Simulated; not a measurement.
# NiO2: tests of the settings

An exercise on one series of results from a longer session: the logs are not shown, and one member is left open.

Method: DFT PBEsol, scalar-relativistic, plane waves, PAW for the base; runs at other levels say so in their headings and inputs.

1 further run of the same task is left out (set aside as unsound or not needed).

**The structure to begin with**

The structure is monoclinic, space group C2/m (No. 12). The conventional cell has a = 4.875 Å, b = 2.814 Å, c = 4.802 Å, α = 90.00°, β = 109.55°, γ = 90.00°. Ni (site symmetry 2/m) has 6 O at 1.92 to 1.95 Å as nearest neighbours. O (site symmetry m) is surrounded by 3 Ni at 1.92 to 1.95 Å.

Cell or atoms stand a little off a more symmetric structure (R-3m at a tolerance of 0.3 Å), so results at this geometry aren't those of that ideal crystal.

Structure file:

```xyz
3
Lattice="2.4377 -1.4070 0.0000 2.4377 1.4070 0.0000 -1.6073 0.0000 4.5253" Properties=species:S:1:pos:R:3 pbc="T T T"
Ni    0.0000    0.0000    0.0000
O     3.2268    0.0000    1.0453
O     0.0413    0.0000    3.4800
```

The structure comes from the Crystallography Open Database; it is used as listed.

**The base run, which the others are set against**

input.yaml reads:

```yaml
crystal:
  lattice:
    - [2.4377, -1.40705, 0.0]
    - [2.4377, 1.40705, 0.0]
    - [-1.60732, 0.0, 4.52531]
  atoms:
    - { symbol: Ni, position: [0.0, 0.0, 0.0] }
    - { symbol: O, position: [0.738, 0.738, 0.231] }
    - { symbol: O, position: [0.262, 0.262, 0.769] }
basis:
  ecutwfc: 420
kpoints:
  mp_grid: { grid: [12, 12, 6] }
hamiltonian:
  xc: pbesol
scf:
  occupations: { method: gaussian, width: 0.02 }
output:
  forces: true
  stress: true
  eigenvalues: true
  populations: true
```

It was run beforehand and gave: -2307.8478 eV/atom at zero smearing, pressure -17.37 GPa, largest force 2.117 eV/Å, gap on the mesh 0.68 eV, in 7 SCF cycles and 7.5 s.

Set-up of the first run:

input.yaml reads:

```yaml
crystal:
  lattice:
    - [2.4377, -1.40705, 0.0]
    - [2.4377, 1.40705, 0.0]
    - [-1.60732, 0.0, 4.52531]
  atoms:
    - { symbol: Ni, position: [0.0, 0.0, 0.0] }
    - { symbol: O, position: [0.738, 0.738, 0.231] }
    - { symbol: O, position: [0.262, 0.262, 0.769] }
basis:
  ecutwfc: 420
kpoints:
  mp_grid: { grid: [12, 12, 6] }
hamiltonian:
  xc: lda
scf:
  occupations: { method: gaussian, width: 0.02 }
output:
  forces: true
  stress: true
  eigenvalues: true
```

Command:

```bash
$ dft run input.yaml --threads 1 --pin off --max-ram 2560MiB --backend cpu --events-out ev --progress --plain --runs-dir out
```

Steps of the session up to this table: Functional: LDA; Functional set to PBE; Functional set to r2SCAN.

One of the session's tables, all rows but one given; the rest of the session is left out.

It belongs to the step «The sweep of the functional side by side». 

```
functional  gap on the mesh (eV)  pressure (GPa)  largest force (eV/Å)
    PBEsol                  0.68           -17.4                 2.117
       LDA                  0.61           -23.9                 2.441
       PBE                  0.75           -10.0                 1.766
    r2SCAN                     ?               ?                     ?
```

Estimate the missing values for r2SCAN.

As computed: gap on the mesh (eV): 1.15; pressure (GPa): -18.4; largest force (eV/Å): 2.226. In the column «gap on the mesh (eV)» it is the highest.

Caveats from the session: The listed cell is far from this method's equilibrium (-17.4 GPa, forces up to 2.12 eV/Å), so its values are not those of the relaxed crystal.

Wall times with 3 atoms in the input, where recorded: LDA single point, 6.5 s; PBEsol single point, 10 s; PBE single point, 10 s; r2SCAN single point, 16 s. They ran on one thread of Arm Neoverse V1 or Intel Xeon at 2.7 GHz. Each time covers all that its run computed. The hosts were shared, so the times are rough. The program was a development build.
